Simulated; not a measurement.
Write a Python script for the program, Python API that makes a calculation of the dielectric tensor and Born charges of YI3, space group R-3. Level of theory: PBEsol, PAW, the default cutoff (420 eV here), 3×3×3 k-points, fixed occupations, D3BJATM dispersion.

```xyz
8
Lattice="3.7432 2.1611 6.9600 -3.7432 2.1611 6.9600 0.0000 -4.3223 6.9600" Properties=species:S:1:pos:R:3 pbc="T T T"
Y     0.0000    0.0000    3.4717
Y     0.0000    0.0000   17.4083
I    -2.5804   -0.0070    8.6955
I     1.2963   -2.2312    8.6955
I     1.2841    2.2382    8.6955
I     2.5804    0.0070   12.1845
I    -1.2963    2.2312   12.1845
I    -1.2841   -2.2382   12.1845
```

The script, `eps_yi3.py`:
```python
"""Response of YI3 to an electric field."""

import warnings

import dft as az
from ase import Atoms
import numpy as np


def main() -> None:
    warnings.simplefilter("ignore", az.DeckWarning)

    atoms = Atoms(
        ["Y", "Y", "I", "I", "I", "I", "I", "I"],
        scaled_positions=[
            [0.16627, 0.16627, 0.16627],
            [0.83373, 0.83373, 0.83373],
            [0.07123, 0.76059, 0.41754],
            [0.41754, 0.07123, 0.76059],
            [0.76059, 0.41754, 0.07123],
            [0.92877, 0.23941, 0.58246],
            [0.58246, 0.92877, 0.23941],
            [0.23941, 0.58246, 0.92877],
        ],
        cell=[
            [3.7432, 2.161138, 6.96],
            [-3.7432, 2.161138, 6.96],
            [0.0, -4.322275, 6.96],
        ],
        pbc=True,
    )
    xtal = az.Crystal.from_ase(atoms)

    # an insulator: whole occupations
    setup = (
        xtal.calculation()
        .functional("PBEsol", dispersion="d3bjatm")
        .pseudopotentials("paw")
        .accuracy("low")  # preset for grids and thresholds
        .kpoints(3, shift=0.5)  # sampling of the Brillouin zone
        .mixing("broyden", ndim=12, beta=0.6)
        .scf(max_iterations=200, extra_bands=12)
        .occupations("fixed")  # whole-number filling, right only where there is a gap
        .dielectric()
    )
    done = setup.run(threads=1, pin="off")
    response = done.dielectric
    eps = np.asarray(response.eps_inf)

    print(f"mean eps_inf {np.trace(eps) / 3:.3f}, fraction of exact exchange 1/eps = {3 / np.trace(eps):.3f}")
    print(np.array2string(eps, precision=3, suppress_small=True))
    for index, (site, z) in enumerate(zip(done.lattice.sites, response.zstar_e)):
        print("Born charge tensor of", site.symbol, index)
        print(np.round(z, 3) + 0.0)
    print(f"charge neutrality missed by {response.zstar_sum_residual_pre_e:.4f} e before the sum rule")


if __name__ == "__main__":
    main()
```

```console
$ python eps_yi3.py
mean eps_inf 4.472, fraction of exact exchange 1/eps = 0.224
[[ 4.657 -0.    -0.   ]
 [ 0.     4.657 -0.   ]
 [-0.    -0.     4.1  ]]
Born charge tensor of Y 0
[[ 3.906 -0.004  0.   ]
 [ 0.004  3.906  0.   ]
 [ 0.     0.     2.363]]
Born charge tensor of Y 1
[[ 3.906 -0.004  0.   ]
 [ 0.004  3.906  0.   ]
 [ 0.     0.     2.363]]
Born charge tensor of I 2
[[-6.800e-01  6.000e-03  3.260e-01]
 [ 3.000e-03 -1.924e+00  1.000e-03]
 [ 3.570e-01 -2.000e-02 -7.880e-01]]
Born charge tensor of I 3
[[-1.609 -0.54  -0.164]
 [-0.542 -0.995  0.282]
 [-0.161  0.319 -0.788]]
Born charge tensor of I 4
[[-1.617  0.538 -0.162]
 [ 0.536 -0.987 -0.283]
 [-0.196 -0.299 -0.788]]
Born charge tensor of I 5
[[-6.800e-01  6.000e-03  3.260e-01]
 [ 3.000e-03 -1.924e+00  1.000e-03]
 [ 3.570e-01 -2.000e-02 -7.880e-01]]
Born charge tensor of I 6
[[-1.609 -0.54  -0.164]
 [-0.542 -0.995  0.282]
 [-0.161  0.319 -0.788]]
Born charge tensor of I 7
[[-1.617  0.538 -0.162]
 [ 0.536 -0.987 -0.283]
 [-0.196 -0.299 -0.788]]
charge neutrality missed by 0.0121 e before the sum rule
```

Notes:
- The settings weren't tested for convergence.
- With fixed filling the reported Fermi level is the top filled level among the k-points of the SCF.
- Averages over directions belong to no single polarisation, least of all in layered crystals.
- Pressure is positive in compression.
- The starting cell is as deposited in a crystallographic database; the results hold for this polymorph, which needn't be the stable one.
- This is the electronic (clamped-ion) response; a semilocal gap that is too small tends to raise it. The typed mesh is that of the SCF; the response is solved on denser meshes that the run picks.
- Timing: 8.9 min on 1 thread of Arm Neoverse V1, on a shared host, peak memory 2 GiB.

(Lines on the test bed's own set-up are left out of the output.)
